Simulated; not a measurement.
Input and command of a calculation (plane waves; scalar-relativistic PAW potentials unless the input names others):

```yaml
crystal:
  lattice:
    - [3.234869175, 0.0, 0.0]
    - [-1.6174345875, 2.8014788834, 0.0]
    - [0.0, 0.0, 5.2123118262]
  atoms:
    - { symbol: Zn, position: [0.6666666667, 0.3333333333, 0.5004294571] }
    - { symbol: Zn, position: [0.3333333333, 0.6666666667, 0.0004294571] }
    - { symbol: O, position: [0.6666666667, 0.3333333333, 0.8798805429] }
    - { symbol: O, position: [0.3333333333, 0.6666666667, 0.3798805429] }
basis:
  ecutwfc: 500
kpoints:
  mp_grid: { grid: [12, 12, 6] }
hamiltonian:
  xc: r2scan
scf:
  max_iter: 75
output:
  forces: true
  eigenvalues: true
  stress: true
```

```bash
dft run input.yaml --threads 8 --pin off --max-ram 20480MiB --backend cpu --events-out ev --progress --plain --runs-dir out
```

Task: Will this input run?

Result: The program refuses it, because of no occupation method (scf.occupations: {"method": "gaussian", "width": 0.02} → not typed). With the sound run's settings it is accepted.

Abridged log:
```
Error: YAML parse error: `scf.occupations.method` is required: fixed only where the cell keeps a band gap throughout the run, explicit beside scf.occupations.values (under evaluate: without them), else a smearing such as fermi_dirac (scf.occupations.width is optional; its entry in the input reference gives the default)
```